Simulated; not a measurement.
## GaAs: the effect of functional

GaAs:

```
As Ga
1.0
    -2.44456    2.59614    1.46477
     2.44456   -2.59614    1.46477
     2.44456    2.59614   -1.46477
As Ga
1 1
Cartesian
  0.0000 0.0000 2.7901
  0.0000 2.5961 0.2990
```

Measurements of this composition are mostly on another form, of space group No. 216.

The cell isn't the ideal one: volume scaled by 0.96.

Alike in all runs:

| Item | Value |
| --- | --- |
| Program | unnamed code |
| Task | single point |
| Potentials or basis | all-electron LAPW, scalar-relativistic |
| Basis error allowed | 0.001 eV/atom |
| k mesh | 10 × 10 × 10 |
| Occupations | fermi-dirac, width 0.05 eV |
| Spin | no spin polarisation |

| functional | cutoff | pressure (GPa) | largest force (eV/Å) |
| --- | --- | --- | --- |
| LDA | 263 eV (chosen from the basis error) | -3.1 | 0.03 |
| PBEsol | 262 eV (chosen from the basis error) | ? | ? |
| r2SCAN | 262 eV (chosen from the basis error) | 0.1 | 0.04 |

**Question.** What does the run with functional PBEsol give?

**Answer.** Pressure -1.2 GPa; largest force 0.02 eV/Å.

Wall time of the runs with 2 atoms in the input: PBEsol single point, 1.9 min; LDA single point, 1.9 min; r2SCAN single point, 2 min. They ran on one thread of Arm Neoverse N1. This isn't a like-for-like benchmark. The hosts were shared, and the program was a development build.
